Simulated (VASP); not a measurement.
The system is HgS.

```
CELL_PARAMETERS angstrom
0.00000 2.92585 2.92585
2.92585 0.00000 2.92585
2.92585 2.92585 0.00000
ATOMIC_POSITIONS crystal
Hg 0.00000 0.00000 0.00000
S 0.75000 0.75000 0.75000
```

Measurements of this composition are mostly on another form, of space group No. 152.

| Quantity | Value |
| --- | --- |
| Program | VASP 6.6.1 |
| Task | relaxation of cell and atoms |
| Functional | PBE |
| Dispersion | TS |
| Potentials or basis | VASP PAW PBE potentials, release 64 (Hg, S) |
| Cutoff | 600 eV |
| k mesh | 8 × 8 × 8 |
| Occupations | fermi-dirac, width 0.05 eV |
| Spin | no spin polarisation |

At the start: pressure 2.9 GPa; volume 25.05 Å³/atom.

Question: How do energy, volume and symmetry change on relaxing?

Answer: Over 3 steps the energy falls by 9.1 meV/atom and the volume is 26.11 Å³/atom (+4.3 %); space group F-43m (No. 216, to 0.05 Å).

Step by step:
| step | energy change (eV) | largest force (eV/Å) | pressure (GPa) | volume (Å³) |
| --- | --- | --- | --- | --- |
| 1 | 0.0000 | 0.0000 | 2.91 | 50.09 |
| 2 | -0.0131 | 0.0000 | -1.38 | 53.47 |
| 3 | -0.0183 | 0.0000 | 0.01 | 52.23 |

Final structure:
```cif
data_structure
_symmetry_space_group_name_H-M 'P 1'
_symmetry_Int_Tables_number 1
_cell_length_a 4.1957
_cell_length_b 4.1957
_cell_length_c 4.1957
_cell_angle_alpha 60.000
_cell_angle_beta 60.000
_cell_angle_gamma 60.000
_cell_volume 52.23
loop_
_atom_site_label
_atom_site_type_symbol
_atom_site_fract_x
_atom_site_fract_y
_atom_site_fract_z
_atom_site_occupancy
Hg1 Hg 0.00000 0.00000 0.00000 1
S1 S 0.75000 0.75000 0.75000 1
```

Caveat: atom-pairwise D2, TS and ULG terms overbind metals; pairwise dispersion overbinds metals, which lowers pressure and volume.

Time and hardware: the VASP run behind this (2 atoms in its input) needed 46 s of wall time on one MPI rank of Intel Xeon Platinum 8488C (Sapphire Rapids). Launch command: `mpirun -np 1 vasp_std > vasp.out`. The host was shared, so the time is rough.
